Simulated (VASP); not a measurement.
## HgS: band structure with LDA

HgS:

```xyz
2
Lattice="0.0000 2.9259 2.9259 2.9259 0.0000 2.9259 2.9259 2.9259 0.0000" Properties=species:S:1:pos:R:3 pbc="T T T"
Hg    0.0000    0.0000    0.0000
S     4.3888    4.3888    4.3888
```

Measurements of this composition are mostly on another form, of space group No. 152.

| Quantity | Value |
| --- | --- |
| Program | VASP 6.6.1 |
| Task | band structure |
| Functional | LDA |
| Potentials or basis | VASP PAW LDA potentials, release 64 (Hg, S) |
| Cutoff | 520 eV |
| k mesh | 8 × 8 × 8 |
| Occupations | fermi-dirac, width 0.05 eV |
| Spin | no spin polarisation |
| Further INCAR settings | ALGO = Normal; EDIFF = 1e-06; NBANDS = 16 |

| Item | Value |
| --- | --- |
| Band gap along the path | none (metal or under the smearing width) |

Levels at the corners of the path, in eV from the Fermi level:
| point | band 6 | band 7 | band 8 | band 9 | band 10 | band 11 | band 12 | band 13 |
| --- | --- | --- | --- | --- | --- | --- | --- | --- |
| Γ | -6.31 | -0.68 | -0.06 | -0.06 | -0.06 | 5.82 | 5.82 | 5.82 |
| X | -5.89 | -5.00 | -2.43 | -2.43 | 3.06 | 3.14 | 8.21 | 10.02 |
| X | -5.89 | -5.00 | -2.43 | -2.43 | 3.06 | 3.14 | 8.21 | 10.02 |
| W | -5.52 | -5.29 | -2.95 | -2.44 | 3.72 | 5.07 | 6.52 | 7.59 |
| W | -5.52 | -5.29 | -2.95 | -2.44 | 3.72 | 5.07 | 6.52 | 7.59 |
| K | -5.67 | -5.25 | -3.01 | -1.98 | 3.16 | 4.49 | 7.82 | 8.38 |
| K | -5.67 | -5.25 | -3.01 | -1.98 | 3.16 | 4.49 | 7.82 | 8.38 |
| Γ | -6.31 | -0.68 | -0.06 | -0.06 | -0.06 | 5.82 | 5.82 | 5.82 |
| Γ | -6.31 | -0.68 | -0.06 | -0.06 | -0.06 | 5.82 | 5.82 | 5.82 |
| L | -5.91 | -5.68 | -1.05 | -1.05 | 1.39 | 6.57 | 6.57 | 6.65 |
| L | -5.91 | -5.68 | -1.05 | -1.05 | 1.39 | 6.57 | 6.57 | 6.65 |
| U | -5.67 | -5.25 | -3.01 | -1.98 | 3.16 | 4.49 | 7.82 | 8.38 |
| U | -5.67 | -5.25 | -3.01 | -1.98 | 3.16 | 4.49 | 7.82 | 8.38 |
| W | -5.52 | -5.29 | -2.95 | -2.44 | 3.72 | 5.07 | 6.52 | 7.59 |
| W | -5.52 | -5.29 | -2.95 | -2.44 | 3.72 | 5.07 | 6.52 | 7.59 |
| L | -5.91 | -5.68 | -1.05 | -1.05 | 1.39 | 6.57 | 6.57 | 6.65 |
| L | -5.91 | -5.68 | -1.05 | -1.05 | 1.39 | 6.57 | 6.57 | 6.65 |
| K | -5.67 | -5.25 | -3.01 | -1.98 | 3.16 | 4.49 | 7.82 | 8.38 |
| U | -5.67 | -5.25 | -3.01 | -1.98 | 3.16 | 4.49 | 7.82 | 8.38 |
| X | -5.89 | -5.00 | -2.43 | -2.43 | 3.06 | 3.14 | 8.21 | 10.02 |

Wall time 61 s on 1 thread of Intel(R) Xeon(R) Platinum 8259CL CPU @ 2.50GHz (Skylake/Cascade Lake), with other jobs on the host, peak memory 0.23 GiB.

Caveat: the log is that of the step along the path at fixed density, whose energy, stress, charges and moments have no meaning; spin-orbit coupling is left out, which moves the levels of the heavy elements.
